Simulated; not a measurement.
## Ca₃P₂O₈: a ladder of calculations

Cell of run 1: a computed structure from the Materials Project (it need not be an observed phase), atoms as given.

```cif
data_Ca3P2O8
_symmetry_space_group_name_H-M 'C2'
_symmetry_Int_Tables_number 5
_cell_length_a 5.6217
_cell_length_b 8.9201
_cell_length_c 7.2338
_cell_angle_alpha 90.000
_cell_angle_beta 90.538
_cell_angle_gamma 90.000
loop_
_atom_site_label
_atom_site_type_symbol
_atom_site_symmetry_multiplicity
_atom_site_Wyckoff_symbol
_atom_site_fract_x
_atom_site_fract_y
_atom_site_fract_z
Ca1 Ca 2 a 0.5000 0.8117 0.0000
Ca2 Ca 4 c 0.4948 0.4918 0.7270
P4 P 2 b 0.5000 0.8485 0.5000
P5 P 2 a 0.5000 0.1527 0.0000
O6 O 4 c 0.7262 0.9483 0.4941
O8 O 4 c 0.5118 0.7523 0.6806
O10 O 4 c 0.4805 0.2507 0.1715
O12 O 4 c 0.7252 0.0445 0.0084
```

One atom of each set is listed; the run and its k-mesh use a cell of 13 atoms with edges of 5.27, 5.27, 7.23 Å.

All runs are DFT with the program (plane waves and PAW, scalar-relativistic unless spin–orbit coupling is named, Γ-centred meshes, Fermi–Dirac smearing where given) in this cell.

Run 1: PBE, atoms as given; 420 eV, 5×5×4 k-points, smearing 0.02 eV.
Run 2: r2SCAN, atoms as given; 500 eV, 5×5×4 k-points, smearing 0.02 eV.
Run 3: PBE, gradients read without the response of the cores, atoms as given; 420 eV, 5×5×4 k-points, smearing 0.02 eV.

```
run  O6 V_zz (η)  O8 V_zz (η)  O10 V_zz (η)
  1  9.10 (0.19)  9.70 (0.42)   7.50 (0.40)
  2            ?            ?             ?
  3  9.38 (0.19)  9.99 (0.42)   7.75 (0.39)
```

V_zz in 10²¹ V/m²; 3 of the 8 sets of like atoms are followed.

Q: Estimate the row of run 2.

A: O6: 9.21 (0.16); O8: 9.84 (0.41); O10: 7.61 (0.39). It lies nearest to run 1, from whose tensors on these sites it differs by 0.18 at most (largest principal value of the difference, on O10). Taken one at a time, the response of the cores moves the tensors on these sites by up to 0.29 (largest principal value of the change, on O8), the functional (r2SCAN with its higher cutoff) by 0.18 (O10).

In run 2 the atoms aren't at the calculated equilibrium (largest force 0.56 eV/Å).

Time and hardware: 3 timed runs behind this (inputs of 13 atoms) took 43 to 82 s of wall time each, on one thread of Arm Neoverse V2. Launch command: `dft run input.yaml --threads 1 --pin off --max-ram 2560MiB --backend cpu --events-out ev --progress --plain --runs-dir out`. The hosts were shared, and the program was a development build.
